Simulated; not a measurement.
**BaSnO3: a single-point run**

The task is a single-point run on BaSnO3. The structure is shown as the input types it.

Method: DFT, PBE, PAW with the program's default frozen-core files, fully relativistic files with spin-orbit coupling.

**1. The structure to begin with**

It takes space group Pm-3m (No. 221, cubic). Conventional cell: a = 4.109 Å, b = 4.109 Å, c = 4.109 Å, α = 90.00°, β = 90.00°, γ = 90.00°. Ba (site symmetry m-3m) has 12 O at 2.91 Å as nearest neighbours. Around Sn (site symmetry m-3m) lie 6 O at 2.05 Å. O (site symmetry 4/mmm) has 2 Sn at 2.05 Å and 4 Ba at 2.91 Å as nearest neighbours.

As a file:

```cif
data_structure
_symmetry_space_group_name_H-M 'Pm-3m'
_symmetry_Int_Tables_number 221
_cell_length_a 4.1085
_cell_length_b 4.1085
_cell_length_c 4.1085
_cell_angle_alpha 90.000
_cell_angle_beta 90.000
_cell_angle_gamma 90.000
_cell_volume 69.35
loop_
_atom_site_label
_atom_site_type_symbol
_atom_site_symmetry_multiplicity
_atom_site_Wyckoff_symbol
_atom_site_fract_x
_atom_site_fract_y
_atom_site_fract_z
_atom_site_occupancy
Ba1 Ba 1 b 0.50000 0.50000 0.50000 1
Sn1 Sn 1 a 0.00000 0.00000 0.00000 1
O1 O 3 d 0.50000 0.00000 0.00000 1
```

**2. The calculation**

input.yaml

```yaml
crystal:
  lattice:
    - [4.1085, 0.0, 0.0]
    - [0.0, 4.1085, 0.0]
    - [0.0, 0.0, 4.1085]
  atoms:
    - { symbol: Ba, position: [0.5, 0.5, 0.5] }
    - { symbol: Sn, position: [0.0, 0.0, 0.0] }
    - { symbol: O, position: [0.5, 0.0, 0.0] }
    - { symbol: O, position: [0.0, 0.5, 0.0] }
    - { symbol: O, position: [0.0, 0.0, 0.5] }
kpoints:
  mp_grid: { grid: [6, 6, 6] }
  band_path:
    path:
      - [0.0, 0.0, 0.0]
      - [0.0, 0.5, 0.0]
      - [0.5, 0.5, 0.0]
      - [0.0, 0.0, 0.0]
      - [0.5, 0.5, 0.5]
      - [0.0, 0.5, 0.0]
      - [0.5, 0.5, 0.5]
      - [0.5, 0.5, 0.0]
    npoints: 5
scf:
  occupations: { method: fixed }
  max_iter: 75
hamiltonian:
  xc: pbe
  pseudopotentials: { kind: paw_fr }
output:
  forces: true
  stress: true
  eigenvalues: true
  efg: { contact_densities: true }
magnetization:
  noncollinear: true
  spin_orbit: true
```

On the command line:

```bash
$ dft run input.yaml --threads 2 --pin off --max-ram 6144MiB --backend cpu --events-out ev --progress --plain --runs-dir out
```

Output:

```text
Engine: dft
Pseudopotentials: kind: paw_fr
Pseudopotential: Ba, paw_fr, valence charge 10, recommended cutoff 420 eV (normal)#standard-fr
Pseudopotential: Sn, paw_fr, valence charge 14, recommended cutoff 420 eV (normal)#standard-fr
Pseudopotential: O, paw_fr, valence charge 6, recommended cutoff 420 eV (normal)#standard-fr
Functional definition: PBE
  parameter kappa = 0.804
  parameter beta = 0.06672455060314922
  exchange = pbe_x(kappa = kappa, mu = beta*pi^2/3)
  correlation = pbe_c(beta = beta)
non-collinear run that drives no moment, with spin-orbit: no starting moment large enough to seed its density (crystal.atoms[].spin), no starting occupations that ask for one, no magnetisation constraint and no magnetic field, so the semilocal B_xc is pinned to zero
Crystal: 5 atoms, lattice volume = 69.351 Å³
Basis set: ecut = 420 eV, 1357 PW (Γ), exchange–correlation on 60×60×60 points (8 copies of the dense FFT grid, shifted against one another)
Bands: 52, of which v1, the nominal top of the filled ones, is band 42 counted from 1 (41 counted from 0)
Symmetry: 48 space group operations + 48 with time reversal
Magnetic group: BNS 221.93 (UNI 1595), of the structure as read, at distance tolerance 4.1e-5 Å
k-points: 20 of 216
Projection manifold: j_resolved (fully-relativistic pseudo-atomic orbitals)
Non-local potential: Ba, projectors of the file, l = 0: 3, l = 1: 4, l = 2: 4, l = 3: 4
Non-local potential: Sn, projectors of the file, l = 0: 2, l = 1: 4, l = 2: 4, l = 3: 4
Non-local potential: O, projectors of the file, l = 0: 2, l = 1: 4, l = 2: 2
PAW form: soft (Blöchl's): semilocal exchange-correlation on the pseudo side does not see the compensation charge
PAW one-centre angular grid: Ba, 194 points (default); XC on 64 Gauss nodes
PAW one-centre angular grid: Sn, 590 points (default); XC on 64 Gauss nodes
PAW one-centre angular grid: O, 110 points (default); XC on 64 Gauss nodes
Initial density: superposition of atomic densities (chi_scale 0.1, normalization cell, long waves kept (reshape's long-wave potential 0.00 eV rms))
Initial wavefunctions: pseudopotential atomic-orbital guess
Functional: x = pbe(κ = 0.804, μ = 0.2195149727645171), c = pbe(β = 0.06672455060314922)
SCF iter   1: F=—  HF=-13687.214051 eV  |F-HF|=—  |Δ(HF+E_count)|=         —  Δρ=5.73e-2  dr2=2.64e0  dr2_m=0.00e0 (ungated)  ethr=3.10e-3  |M|=0.00e0 ∫|m|=0.00e0 μB  |m|>n=0.0e0 m-floor=0.0e0 τ_xc=0.0e0  β_m=0.30  ⟨swp⟩=8.0  Hψ=2441  notcnv=0  defer=104
preconditioner: auto → Resta (q_TF=auto, 2.510 Å⁻¹)  ε∞=3.8  [insulator: Δε(μ)=1.986 eV  Ē_g=17.144 eV  n_scr=18 (ndim 8)  ℏωp=28.9 eV  f_vac=0.000  ε∞_Penn≈3.8]
spin=Noncollinear: Resta preconditioning applied to the charge; magnetization (m_x, m_y, m_z) channels mix plain (no charge-response kernel on spin).
SCF iter   2: F=—  HF=-13686.801037 eV  |F-HF|=—  |Δ(HF+E_count)|=   4.13e-1  Δρ=4.22e-2  dr2=1.48e0  dr2_m=0.00e0 (ungated)  ethr=3.10e-3  |M|=0.00e0 ∫|m|=0.00e0 μB  |m|>n=0.0e0 m-floor=0.0e0 τ_xc=0.0e0  β_m=0.65  ⟨swp⟩=3.0  Hψ=697  notcnv=0  defer=100
SCF iter   3: F=—  HF=-13686.310355 eV  |F-HF|=—  |Δ(HF+E_count)|=   4.91e-1  Δρ=1.04e-2  dr2=5.99e-2  dr2_m=0.00e0 (ungated)  ethr=3.10e-3  |M|=0.00e0 ∫|m|=0.00e0 μB  |m|>n=0.0e0 m-floor=0.0e0 τ_xc=0.0e0  β_m=0.61  ⟨swp⟩=4.3  Hψ=1070  notcnv=0  defer=104
SCF iter   4: F=—  HF=-13686.298283 eV  |F-HF|=—  |Δ(HF+E_count)|=   1.21e-2  Δρ=3.15e-3  dr2=4.92e-3  dr2_m=0.00e0 (ungated)  ethr=1.43e-4  |M|=0.00e0 ∫|m|=0.00e0 μB  |m|>n=0.0e0 m-floor=0.0e0 τ_xc=0.0e0  β_m=0.76  ⟨swp⟩=3.5  Hψ=853  notcnv=0  defer=116
SCF iter   5: F=—  HF=-13686.299725 eV  |F-HF|=—  |Δ(HF+E_count)|=   1.44e-3  Δρ=7.34e-4  dr2=2.66e-4  dr2_m=0.00e0 (ungated)  ethr=1.17e-5  |M|=0.00e0 ∫|m|=0.00e0 μB  |m|>n=0.0e0 m-floor=0.0e0 τ_xc=0.0e0  β_m=0.85  ⟨swp⟩=3.8  Hψ=785  notcnv=0  defer=122
SCF iter   6: F=—  HF=-13686.299812 eV  |F-HF|=—  |Δ(HF+E_count)|=   8.70e-5  Δρ=9.03e-5  dr2=3.26e-6  dr2_m=0.00e0 (ungated)  ethr=6.34e-7  |M|=0.00e0 ∫|m|=0.00e0 μB  |m|>n=0.0e0 m-floor=0.0e0 τ_xc=0.0e0  β_m=0.90  ⟨swp⟩=2.5  Hψ=827  notcnv=0  defer=118
SCF iter   7: F=—  HF=-13686.299813 eV  |F-HF|=—  |Δ(HF+E_count)|=   1.71e-6  Δρ=2.03e-5  dr2=2.45e-7  dr2_m=0.00e0 (ungated)  ethr=7.75e-9  |M|=0.00e0 ∫|m|=0.00e0 μB  |m|>n=0.0e0 m-floor=0.0e0 τ_xc=0.0e0  β_m=0.90  ⟨swp⟩=2.0  Hψ=898  notcnv=0  defer=114
SCF iter   8: F=-13686.299814 eV  HF=-13686.299814 eV  |F-HF|=8.55e-9  |Δ(HF+E_count)|=   1.46e-7  Δρ=3.82e-6  dr2=1.03e-8  dr2_m=0.00e0 (ungated)  ethr=2.38e-10  |M|=0.00e0 ∫|m|=0.00e0 μB  |m|>n=0.0e0 m-floor=0.0e0 τ_xc=0.0e0  ⟨swp⟩=17.3  Hψ=3364  notcnv=0
SCF 1 converged in 8 iterations: F = -13686.299814 eV  dr2 = 1.03e-8
NSCF: frozen V_eff on 36 k-points
SCF converged after 8 iterations
Magnetization: |M| = 0.0000 μB,  M = (+0.0000, +0.0000, +0.0000) μB
Absolute magnetization: 0.0000 μB (∫|m|)
  site 0: m = (+0.0000, +0.0000, +0.0000) μB, |m| = 0.0000 μB  (R = 1.20 Å)
  site 1: m = (+0.0000, +0.0000, +0.0000) μB, |m| = 0.0000 μB  (R = 0.85 Å)
  site 2: m = (+0.0000, +0.0000, +0.0000) μB, |m| = 0.0000 μB  (R = 0.85 Å)
  site 3: m = (+0.0000, +0.0000, +0.0000) μB, |m| = 0.0000 μB  (R = 0.85 Å)
  site 4: m = (+0.0000, +0.0000, +0.0000) μB, |m| = 0.0000 μB  (R = 0.85 Å)
Free energy (F): -13686.299814 eV
Harris-Foulkes:  -13686.299814 eV  (|F-HF|=8.55e-9)
Internal energy: -13686.299814 eV  (E = F + TS)
E sigma→0 (E₀):  -13686.299814 eV
Fermi energy:    10.345644 eV
--- Per-component energies (eV) ---
  E_band       = -12.900108
  E_kinetic    = 890.159920
  E_local      = -2049.152865  (includes V_loc(G=0)·N_el)
  E_nonlocal   = 172.534049
  E_hartree    = 1003.735409
  E_xc         = -772.825094
  E_vxc        = -516.176951  (∫ρ·V_xc dr)
  E_paw        = -9855.798166  (= ΣΔE_a)
  E_vpaw       = -517.739472  (= ΣTr[D̂ρ^β])
  E_aug_tail   = 0.007437  (compensation charges beyond the density's cutoff)
  E_ewald      = -3074.960504
  E_smearing   = -0.000000  (= −TS)
  E_closure    = 0.000000  (closes the sum)
  Σ components = -13686.299814   (vs F -13686.299814, Δ=0.00e0)
--- Forces (eV/Å), atoms counted from 1 ---
  atom   1  Ba     0.00000000     0.00000000     0.00000000
  atom   2  Sn    -0.00000000     0.00000000     0.00000000
  atom   3  O     -0.00000000    -0.00000000    -0.00000000
  atom   4  O      0.00000000    -0.00000000     0.00000000
  atom   5  O      0.00000000     0.00000000     0.00000000
  max |Σ_I F_I| component: 2.10e-29 eV/Å
--- Stress (GPa, compression-positive) ---
        7.367671       0.000000       0.000000
        0.000000       7.367671       0.000000
        0.000000       0.000000       7.367671
  P = ⅓ Tr σ = 7.3677 GPa (73.677 kbar)
--- Band table (eV; the first three rows and the last of 20) ---
  k-point 0: bands = ["-14.4426", "-14.4426", "-10.5055", "-10.5055", "-10.5055", "-10.5055", "-9.4105", "-9.4105", "-9.4105", "-9.4105", "-9.0137", "-9.0137", "-7.3703", "-7.3703", "-4.3996", "-4.3996", "-4.3996", "-4.3996", "-1.0456", "-1.0456", "0.8547", "0.8547", "0.8547", "0.8547", "5.5550", "5.5550", "5.9545", "5.9545", "5.9545", "5.9545", "9.2652", "9.2652", "9.2652", "9.2652", "9.2804", "9.2804", "9.7555", "9.7555", "9.9200", "9.9200", "9.9200", "9.9200", "11.4215", "11.4215", "15.3641", "15.3641", "15.3641", "15.3641", "17.7087", "17.7087", "17.7087", "17.7087"]
  k-point 1: bands = ["-14.4210", "-14.4210", "-10.5051", "-10.5051", "-10.4523", "-10.4523", "-9.4114", "-9.4114", "-9.3939", "-9.3939", "-9.0172", "-9.0172", "-7.3279", "-7.3279", "-4.7677", "-4.7677", "-4.3940", "-4.3940", "-0.9836", "-0.9836", "0.9191", "0.9191", "0.9583", "0.9583", "5.5591", "5.5591", "5.8823", "5.8823", "5.9097", "5.9097", "9.0804", "9.0804", "9.1866", "9.1866", "9.2012", "9.2012", "9.2423", "9.2423", "9.7245", "9.7245", "9.8215", "9.8215", "12.4562", "12.4562", "15.8021", "15.8021", "15.8254", "15.8254", "17.8332", "17.8332", "18.0923", "18.0923"]
  k-point 2: bands = ["-14.3770", "-14.3770", "-10.5043", "-10.5043", "-10.3509", "-10.3509", "-9.4133", "-9.4133", "-9.3539", "-9.3539", "-9.0241", "-9.0241", "-7.1258", "-7.1258", "-5.5754", "-5.5754", "-4.3827", "-4.3827", "-0.8780", "-0.8780", "1.0559", "1.0559", "1.1344", "1.1344", "5.5699", "5.5699", "5.7892", "5.7892", "5.7989", "5.7989", "8.4745", "8.4745", "8.7476", "8.7476", "9.1114", "9.1114", "9.1396", "9.1396", "9.4961", "9.4961", "9.5909", "9.5909", "14.3047", "14.3047", "16.7182", "16.7182", "16.9000", "16.9000", "18.0611", "18.0611", "18.8612", "18.8612"]
  k-point 19: bands = ["-14.2428", "-14.2428", "-10.1737", "-10.1737", "-10.1737", "-10.1737", "-9.1850", "-9.1850", "-9.1850", "-9.1850", "-9.0595", "-9.0595", "-6.2348", "-6.2348", "-6.1886", "-6.1886", "-6.1886", "-6.1886", "-1.3836", "-1.3836", "0.3951", "0.3951", "0.3951", "0.3951", "1.4663", "1.4663", "8.6432", "8.6432", "9.0019", "9.0019", "9.0019", "9.0019", "9.6871", "9.6871", "9.6871", "9.6871", "10.3275", "10.3275", "10.3456", "10.3456", "10.3456", "10.3456", "15.5438", "15.5438", "15.7428", "15.7428", "15.7428", "15.7428", "19.6165", "19.6165", "20.2157", "20.2157"]
```

It took 28 s on 2 threads of Arm Neoverse V1, shared host; peak memory 0.83 GiB.

**3. Checking the result**

This run ends as converged. Convergence says nothing about whether the input makes sense.

Fixed occupations are right only where a gap separates filled from empty bands at every k-point. This system has one (1.08 eV on the mesh), so they are sound here.

No remedy is needed; a run with other occupations serves as a check.

**4. A check with that setting changed**

Besides the cure, the input differs in scf.max_iter, as the diff shows.

input.yaml: that of step 2 with these lines changed.

```diff
@@ -25,4 +25,3 @@
 scf:
-  occupations: { method: fixed }
-  max_iter: 75
+  occupations: { method: fermi_dirac, width: 0.01 }
 hamiltonian:
```

On the command line:

```bash
$ dft run input.yaml --threads 2 --pin off --max-ram 6144MiB --backend cpu --events-out ev --progress --plain --runs-dir out
```

Excerpt of the output:

```text
[...]
Basis set: ecut = 420 eV, 1357 PW (Γ), exchange–correlation on 60×60×60 points (8 copies of the dense FFT grid, shifted against one another)
[...]
Magnetic group: BNS 221.93 (UNI 1595), of the structure as read, at distance tolerance 4.1e-5 Å
k-points: 20 of 216
[...]
SCF iter   1: F=—  HF=-13687.215279 eV  |F-HF|=—  |Δ(HF+E_count)|=         —  Δρ=5.73e-2  dr2=2.63e0  dr2_m=0.00e0 (ungated)  ethr=3.10e-3  |M|=0.00e0 ∫|m|=0.00e0 μB  |m|>n=0.0e0 m-floor=0.0e0 τ_xc=0.0e0  β_m=0.30  ⟨swp⟩=10.8  Hψ=3045  notcnv=0
preconditioner: auto → Resta (q_TF=auto, 2.510 Å⁻¹)  ε∞=3.9  [insulator: Δε(μ)=1.986 eV  Ē_g=16.930 eV  σ=0.010 eV  W_gap=1.00  n_scr=18 (ndim 8)  ℏωp=28.9 eV  f_vac=0.000  D(μ)=0.00/eV (n_scr^D=0)  ε∞_Penn≈3.9]
[...]
SCF iter   2: F=—  HF=-13686.805009 eV  |F-HF|=—  |Δ(HF+E_count)|=   4.10e-1  Δρ=4.22e-2  dr2=1.48e0  dr2_m=0.00e0 (ungated)  ethr=3.10e-3  |M|=0.00e0 ∫|m|=0.00e0 μB  |m|>n=0.0e0 m-floor=0.0e0 τ_xc=0.0e0  β_m=0.65  ⟨swp⟩=2.9  Hψ=692  notcnv=0  defer=82
[...]
SCF iter   7: F=—  HF=-13686.299814 eV  |F-HF|=—  |Δ(HF+E_count)|=   3.79e-6  Δρ=1.05e-5  dr2=5.48e-8  dr2_m=0.00e0 (ungated)  ethr=2.38e-10  |M|=0.00e0 ∫|m|=0.00e0 μB  |m|>n=0.0e0 m-floor=0.0e0 τ_xc=0.0e0  β_m=0.97  ⟨swp⟩=15.5  Hψ=3651  notcnv=0
SCF iter   8: F=-13686.299814 eV  HF=-13686.299814 eV  |F-HF|=2.22e-9  |Δ(HF+E_count)|=   7.36e-8  Δρ=2.60e-6  dr2=5.48e-9  dr2_m=0.00e0 (ungated)  ethr=1.30e-10  |M|=0.00e0 ∫|m|=0.00e0 μB  |m|>n=0.0e0 m-floor=0.0e0 τ_xc=0.0e0  ⟨swp⟩=2.5  Hψ=1879  notcnv=0
[...]
SCF converged after 8 iterations
Magnetization: |M| = 0.0000 μB,  M = (+0.0000, +0.0000, +0.0000) μB
[...]
Free energy (F): -13686.299814 eV
[...]
E sigma→0 (E₀):  -13686.299814 eV
Fermi energy:    10.889521 eV
[...]
  P = ⅓ Tr σ = 7.3677 GPa (73.677 kbar)
[...]
```

Run time: 29 s. Hardware: 2 threads of Arm Neoverse V1, shared host; peak memory 0.83 GiB.

| run | ending | energy change | pressure (GPa) | gap (eV) | force (eV/Å) | cycles | time |
| --- | --- | --- | --- | --- | --- | --- | --- |
| first try | converged | 0.0 meV/atom (σ→0) | 7.4 | 1.08 | 0.00 | 8 | 28 s |
| second try | converged | 0 | 7.4 | 1.08 | 0.00 | 8 | 29 s |

**5. Summary of results**

| quantity | value |
| --- | --- |
| first try | converged, 8 SCF cycles |
| setting under test | occupations.method fixed, width left out |
| second try | converged, 8 SCF cycles |
| energy (zero set by the potentials) | -13686.2998 eV |
| pressure | 7.37 GPa |
| gap on the mesh | 1.08 eV |
| largest force | 0.000 eV/Å |

In words: Both runs end at the same energy: the doubtful setting did not spoil the result here.

These are semilocal Kohn-Sham gaps, which aren't the measured quantity.
